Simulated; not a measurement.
# Ti3Hg: relaxing cell and atoms

The start is Ti3Hg, a crystal from a database, its volume scaled a little. Where does it settle when we relax cell and atoms, and what is it like there?

Program: an electronic-structure code. Level of theory: DFT, PBE, no spin polarisation, plane waves, PAW. These are calculated values, not measurements.

### Step 1. The system as given

It takes space group Pm-3n (No. 223, cubic). Conventional cell: a = 5.230 Å, b = 5.230 Å, c = 5.230 Å, α = 90.00°, β = 90.00°, γ = 90.00°. Ti (site symmetry -4m2) is surrounded by 2 Ti at 2.62 Å and 4 Hg at 2.92 Å. Hg (site symmetry m-3) is surrounded by 12 Ti at 2.92 Å.

In its conventional cell, by symmetry (the run takes the cell typed in the input):

```cif
data_structure
_symmetry_space_group_name_H-M 'Pm-3n'
_symmetry_Int_Tables_number 223
_cell_length_a 5.2302
_cell_length_b 5.2302
_cell_length_c 5.2302
_cell_angle_alpha 90.000
_cell_angle_beta 90.000
_cell_angle_gamma 90.000
_cell_volume 143.07
loop_
_atom_site_label
_atom_site_type_symbol
_atom_site_symmetry_multiplicity
_atom_site_Wyckoff_symbol
_atom_site_fract_x
_atom_site_fract_y
_atom_site_fract_z
_atom_site_occupancy
Ti1 Ti 6 c 0.25000 0.00000 0.50000 1
Hg1 Hg 2 a 0.00000 0.00000 0.00000 1
```

It starts from an earlier solution of the starting cell (checkpoint.read).

### Step 2. Relaxing

Input file input.yaml:

```yaml
crystal:
  lattice:
    - [5.2302073, 0.0, 0.0]
    - [0.0, 5.2302073, 0.0]
    - [0.0, 0.0, 5.2302073]
  atoms:
    - { symbol: Ti, position: [0.25, 0.0, 0.5] }
    - { symbol: Ti, position: [0.5, 0.75, 0.0] }
    - { symbol: Ti, position: [0.75, 0.0, 0.5] }
    - { symbol: Ti, position: [0.5, 0.25, 0.0] }
    - { symbol: Ti, position: [0.0, 0.5, 0.75] }
    - { symbol: Ti, position: [0.0, 0.5, 0.25] }
    - { symbol: Hg, position: [0.0, 0.0, 0.0] }
    - { symbol: Hg, position: [0.5, 0.5, 0.5] }
  symmetry: { tolerance: 0.0003 }
kpoints:
  mp_grid: { grid: [7, 7, 7], shift: [0, 0, 0] }
magnetization:
  spin_polarized: false
scf:
  occupations: { method: fermi_dirac }
  lower_state_search: "off"
hamiltonian:
  pseudopotentials: { kind: paw }
  xc: pbe
basis:
  ecutwfc: 420
  fft_grid_basis: typed
relax:
  max_steps: 80
  cell: { p_target: 0.0 }
  f_tol: 0.03
output:
  forces: true
  stress: true
  eigenvalues: true
  bader: true
  populations: true
  elf: true
  write_potential: true
  volumetric_format: npy
  dos:
    e_range: [-12, 8]
    de: 0.05
    projected: { site_lists: { Hg: [Hg], Ti: [Ti] } }
checkpoint:
  read: saved_state
```

Command:

```bash
dft run input.yaml --threads 2 --pin off --max-ram 2560MiB --backend cpu --events-out ev --progress --plain --runs-dir out
```

The program printed:

```text
Warning: checkpoint.read: basis.xc_grid differs: saved 1, current 2 (points along each axis for each point of the dense box; where the key is left out runs that use forces, runs that use the stress, dielectric runs by a finite field, finite-displacement phonons, runs of phonons.displacement_patterns under a GGA or a meta-GGA, phonons by method: dfpt, dielectric runs by the response, runs on support functions, runs on PAW files under a meta-GGA or a hybrid on one, runs at kind: all_electron or under a hybrid on a GGA, runs under a text's formulas of a gradient, and runs on PAW files that evaluate rPW86 or Becke's exchange or LYP's correlation can take a finer level, which can go by the root key accuracy; a number is taken as typed: the saved number, typed, holds this deck to the state's level, where the deck is accepted there); the SCF iterates at this deck's level from the saved density; a trajectory continued from that state goes on on another energy surface; basis.xc_grid: 1, typed and accepted, keeps it on the saved one
Warning: RAYON_NUM_THREADS=2 ignored (pool sized by the plan → 2); use --threads N
Engine: dft, aarch64-unknown-linux-gnu
Pseudopotentials: kind: paw
Pseudopotential: Ti, paw, valence charge 12, recommended cutoff 420 eV (normal), Ti.paw
Pseudopotential: Hg, paw, valence charge 20, recommended cutoff 420 eV (normal), Hg.paw
Functional definition: PBE
  parameter kappa = 0.804
  parameter beta = 0.06672455060314922
  exchange = pbe_x(kappa = kappa, mu = beta*pi^2/3)
  correlation = pbe_c(beta = beta)
Crystal: 8 atoms, lattice volume = 143.073 Å³
Basis set: ecut = 420 eV, 2801 PW (Γ), exchange–correlation on 72×72×72 points (8 copies of the dense FFT grid, shifted against one another)
Bands: 68, of which v1, the nominal top of the filled ones, is band 56 counted from 1 (55 counted from 0)
Symmetry: 48 space group operations
Space group: Pm-3n (ITA 223), of the structure as read, at distance tolerance 1.6e-3 Å
k-points: 20 of 343
Non-local potential: Ti, projectors of the file, l = 0: 3, l = 1: 2, l = 2: 3, l = 3: 1
Non-local potential: Hg, projectors of the file, l = 0: 3, l = 1: 2, l = 2: 2, l = 3: 1
PAW form: soft (Blöchl's): semilocal exchange-correlation on the pseudo side does not see the compensation charge
PAW one-centre angular grid: Ti, 590 points (default); XC on 64 Gauss nodes
PAW one-centre angular grid: Hg, 590 points (default); XC on 64 Gauss nodes
Initial density: read from a saved state, or passed on in memory by an earlier SCF of this step, an earlier step, the calling program or the single point that the run made first
Initial wavefunctions: pseudopotential atomic-orbital guess
Functional: x = pbe(κ = 0.804, μ = 0.2195149727645171), c = pbe(β = 0.06672455060314922)
iter 1 solved again at ethr=1.00e-6 eV; its pass at ethr=3.10e-3 eV (dr2=1.12e-3 eV) is discarded
SCF iter   1: F=—  HF=-42625.960884 eV  |F-HF|=—  |Δ(HF+E_count)|=         —  Δρ=1.16e-3  dr2=1.58e-3  ethr=1.00e-6  ⟨swp⟩=3.0  Hψ=6938  notcnv=0
preconditioner: auto → Kerker (q_TF=auto, 2.619 Å⁻¹)  [metal: Δε(μ)=0.069 eV  Ē_g=5.523 eV  σ=0.100 eV  W_gap=0.17  n_scr=32 (ndim 8)  ℏωp=21.5 eV  f_vac=0.000  D(μ)=7.64/eV (n_scr^D=80)]
SCF iter   2: F=—  HF=-42625.960696 eV  |F-HF|=—  |Δ(HF+E_count)|=   1.87e-4  Δρ=5.23e-4  dr2=3.75e-4  ethr=1.00e-6  ⟨swp⟩=2.0  Hψ=1784  notcnv=0
SCF iter   3: F=—  HF=-42625.960670 eV  |F-HF|=—  |Δ(HF+E_count)|=   2.67e-5  Δρ=1.39e-4  dr2=4.07e-5  ethr=3.35e-7  ⟨swp⟩=2.0  Hψ=1774  notcnv=0
SCF iter   4: F=—  HF=-42625.960701 eV  |F-HF|=—  |Δ(HF+E_count)|=   3.13e-5  Δρ=3.78e-5  dr2=1.85e-6  ethr=3.63e-8  ⟨swp⟩=2.0  Hψ=1689  notcnv=0
SCF iter   5: F=—  HF=-42625.960701 eV  |F-HF|=—  |Δ(HF+E_count)|=   4.03e-7  Δρ=9.14e-6  dr2=1.12e-7  ethr=1.65e-9  ⟨swp⟩=2.0  Hψ=2246  notcnv=0
SCF iter   6: F=-42625.960701 eV  HF=-42625.960701 eV  |F-HF|=1.35e-9  |Δ(HF+E_count)|=   1.83e-9  Δρ=2.41e-6  dr2=5.21e-9  ethr=8.93e-11  ⟨swp⟩=9.5  Hψ=7630  notcnv=0
SCF 1 converged in 6 iterations: F = -42625.960701 eV  dr2 = 5.21e-9
relax step   1: F+E_penalty+E_count = -42625.96070066 eV  Δ(F+E_penalty+E_count) = +0.000e0 eV  max|allowed force component| = 1.301e-17 eV/Å  Δτ_max = 0.0000 Å  P = -2.164 GPa  Ω = 143.073 Å³  (6 SCF iters, dr2 threshold 1.00e-7 eV, accepted)
Crystal: 8 atoms, lattice volume = 136.468 Å³
Basis set: ecut = 420 eV, 2721 PW (Γ), exchange–correlation on 72×72×72 points (8 copies of the dense FFT grid, shifted against one another)
Initial density: handed on by an earlier stage of this run
Initial wavefunctions: those handed on with the density
iter 1 solved again at ethr=1.38e-4 eV; its pass at ethr=3.10e-3 eV (dr2=1.54e-1 eV) is discarded
SCF iter   1: F=—  HF=-42625.980874 eV  |F-HF|=—  |Δ(HF+E_count)|=         —  Δρ=7.29e-3  dr2=1.56e-1  ethr=1.38e-4  ⟨swp⟩=1.0  Hψ=6340  notcnv=0
preconditioner: auto → Kerker (q_TF=auto, 2.640 Å⁻¹)  [metal: Δε(μ)=0.043 eV  Ē_g=5.568 eV  σ=0.100 eV  W_gap=0.11  n_scr=32 (ndim 8)  ℏωp=22.0 eV  f_vac=0.000  D(μ)=7.03/eV (n_scr^D=80)]
SCF iter   2: F=—  HF=-42625.951478 eV  |F-HF|=—  |Δ(HF+E_count)|=   2.94e-2  Δρ=3.51e-3  dr2=4.38e-2  ethr=1.38e-4  ⟨swp⟩=1.9  Hψ=1492  notcnv=0
SCF iter   3: F=—  HF=-42625.940236 eV  |F-HF|=—  |Δ(HF+E_count)|=   1.12e-2  Δρ=9.54e-4  dr2=1.84e-3  ethr=3.91e-5  ⟨swp⟩=2.0  Hψ=1813  notcnv=0
SCF iter   4: F=—  HF=-42625.939711 eV  |F-HF|=—  |Δ(HF+E_count)|=   5.25e-4  Δρ=1.55e-4  dr2=5.12e-5  ethr=1.65e-6  ⟨swp⟩=2.0  Hψ=1864  notcnv=0
SCF iter   5: F=—  HF=-42625.939466 eV  |F-HF|=—  |Δ(HF+E_count)|=   2.45e-4  Δρ=3.94e-5  dr2=1.75e-6  ethr=4.57e-8  ⟨swp⟩=2.0  Hψ=1880  notcnv=0
SCF iter   6: F=-42625.939466 eV  HF=-42625.939466 eV  |F-HF|=5.78e-8  |Δ(HF+E_count)|=   2.53e-8  Δρ=9.73e-6  dr2=1.04e-7  ethr=7.14e-10  ⟨swp⟩=11.8  Hψ=9057  notcnv=0
SCF 2 converged in 6 iterations: F = -42625.939466 eV  dr2 = 1.04e-7
relax step   2: F+E_penalty+E_count = -42625.93946608 eV  Δ(F+E_penalty+E_count) = +2.123e-2 eV  max|allowed force component| = 2.917e-17 eV/Å  Δτ_max = 0.0000 Å  P = +3.496 GPa  Ω = 136.468 Å³  energy of the carried Pulay correction = +1.294e-3 eV  (6 SCF iters, dr2 threshold 8.00e-7 eV, rejected (line search))
Crystal: 8 atoms, lattice volume = 140.473 Å³
Basis set: ecut = 420 eV, 2777 PW (Γ), exchange–correlation on 72×72×72 points (8 copies of the dense FFT grid, shifted against one another)
iter 1 solved again at ethr=5.21e-5 eV; its pass at ethr=3.10e-3 eV (dr2=5.83e-2 eV) is discarded
SCF iter   1: F=—  HF=-42625.996347 eV  |F-HF|=—  |Δ(HF+E_count)|=         —  Δρ=4.42e-3  dr2=6.07e-2  ethr=5.21e-5  ⟨swp⟩=1.1  Hψ=6318  notcnv=0
preconditioner: auto → Kerker (q_TF=auto, 2.627 Å⁻¹)  [metal: Δε(μ)=0.033 eV  Ē_g=5.691 eV  σ=0.100 eV  W_gap=0.08  n_scr=32 (ndim 8)  ℏωp=21.7 eV  f_vac=0.000  D(μ)=7.47/eV (n_scr^D=80)]
SCF iter   2: F=—  HF=-42625.984705 eV  |F-HF|=—  |Δ(HF+E_count)|=   1.16e-2  Δρ=2.13e-3  dr2=1.70e-2  ethr=5.21e-5  ⟨swp⟩=2.0  Hψ=1519  notcnv=0
SCF iter   3: F=—  HF=-42625.980180 eV  |F-HF|=—  |Δ(HF+E_count)|=   4.52e-3  Δρ=5.89e-4  dr2=7.59e-4  ethr=1.52e-5  ⟨swp⟩=2.0  Hψ=1818  notcnv=0
SCF iter   4: F=—  HF=-42625.979963 eV  |F-HF|=—  |Δ(HF+E_count)|=   2.17e-4  Δρ=1.01e-4  dr2=2.03e-5  ethr=6.78e-7  ⟨swp⟩=2.0  Hψ=1795  notcnv=0
SCF iter   5: F=—  HF=-42625.979889 eV  |F-HF|=—  |Δ(HF+E_count)|=   7.44e-5  Δρ=2.56e-5  dr2=8.90e-7  ethr=1.81e-8  ⟨swp⟩=2.0  Hψ=1810  notcnv=0
SCF iter   6: F=—  HF=-42625.979894 eV  |F-HF|=—  |Δ(HF+E_count)|=   4.98e-6  Δρ=6.02e-6  dr2=4.33e-8  ethr=7.95e-10  ⟨swp⟩=2.0  Hψ=1905  notcnv=0
SCF iter   7: F=—  HF=-42625.979894 eV  |F-HF|=—  |Δ(HF+E_count)|=   4.77e-9  Δρ=1.78e-6  dr2=3.59e-9  ethr=3.86e-11  ⟨swp⟩=2.0  Hψ=2234  notcnv=0
SCF iter   8: F=-42625.979894 eV  HF=-42625.979894 eV  |F-HF|=1.46e-11  |Δ(HF+E_count)|=  2.26e-10  Δρ=3.03e-7  dr2=6.86e-11  ethr=1.00e-12  ⟨swp⟩=5.0  Hψ=6970  notcnv=0
SCF 3 converged in 8 iterations: F = -42625.979894 eV  dr2 = 6.86e-11
relax step   3: F+E_penalty+E_count = -42625.97989381 eV  Δ(F+E_penalty+E_count) = -1.919e-2 eV  max|allowed force component| = 2.179e-17 eV/Å  Δτ_max = 0.0000 Å  P = -0.106 GPa  Ω = 140.473 Å³  energy of the carried Pulay correction = +5.021e-4 eV  (8 SCF iters, accepted)
Crystal: 8 atoms, lattice volume = 140.347 Å³
iter 1 solved again at ethr=4.50e-8 eV; its pass at ethr=3.10e-3 eV (dr2=5.04e-5 eV) is discarded
SCF iter   1: F=—  HF=-42625.980062 eV  |F-HF|=—  |Δ(HF+E_count)|=         —  Δρ=1.36e-4  dr2=5.66e-5  ethr=4.50e-8  ⟨swp⟩=2.1  Hψ=5694  notcnv=0
preconditioner: auto → Kerker (q_TF=auto, 2.628 Å⁻¹)  [metal: Δε(μ)=0.037 eV  Ē_g=5.598 eV  σ=0.100 eV  W_gap=0.09  n_scr=32 (ndim 8)  ℏωp=21.7 eV  f_vac=0.000  D(μ)=7.41/eV (n_scr^D=80)]
SCF iter   2: F=—  HF=-42625.979984 eV  |F-HF|=—  |Δ(HF+E_count)|=   7.79e-5  Δρ=6.50e-5  dr2=1.57e-5  ethr=4.50e-8  ⟨swp⟩=2.0  Hψ=1578  notcnv=0
SCF iter   3: F=—  HF=-42625.979961 eV  |F-HF|=—  |Δ(HF+E_count)|=   2.31e-5  Δρ=1.78e-5  dr2=7.76e-7  ethr=1.40e-8  ⟨swp⟩=2.0  Hψ=1804  notcnv=0
iter 4 did not close the SCF: its close was put off for the readings that it lacked (scf_convergence_deferred on its scf_iter line)
SCF iter   4: F=-42625.979961 eV  HF=-42625.979961 eV  |F-HF|=9.84e-9  |Δ(HF+E_count)|=   2.26e-7  Δρ=3.71e-6  dr2=1.98e-8  ethr=6.93e-10  ⟨swp⟩=2.0  Hψ=1818  notcnv=0
iter 5 did not close the SCF: its close was put off for the readings that it lacked (scf_convergence_deferred on its scf_iter line)
SCF iter   5: F=-42625.979961 eV  HF=-42625.979961 eV  |F-HF|=1.50e-9  |Δ(HF+E_count)|=   5.86e-9  Δρ=1.11e-6  dr2=2.05e-9  ethr=1.77e-11  ⟨swp⟩=2.1  Hψ=2365  notcnv=0
SCF iter   6: F=-42625.979961 eV  HF=-42625.979961 eV  |F-HF|=2.91e-11  |Δ(HF+E_count)|=  4.15e-10  Δρ=3.30e-7  dr2=1.07e-10  ethr=1.83e-12  ⟨swp⟩=4.2  Hψ=6800  notcnv=0
SCF 4 converged in 6 iterations: F = -42625.979961 eV  dr2 = 1.07e-10
relax step   4: F+E_penalty+E_count = -42625.97996058 eV  Δ(F+E_penalty+E_count) = -6.677e-5 eV  max|allowed force component| = 3.589e-17 eV/Å  Δτ_max = 0.0000 Å  P = -0.001 GPa  Ω = 140.347 Å³  energy of the carried Pulay correction = +5.267e-4 eV  (6 SCF iters, dr2 threshold 2.81e-8 eV, accepted)
Initial wavefunctions: pseudopotential atomic-orbital guess (no wavefunctions were taken with the density)
```

(Part 1 of 2 ends here.)

Time and hardware: the run behind this (8 atoms in its input) took 1.8 min of wall time on 2 threads of Arm Neoverse N1, with a peak memory of 0.54 GiB. The host was shared, so the time is rough. The program was a development build.
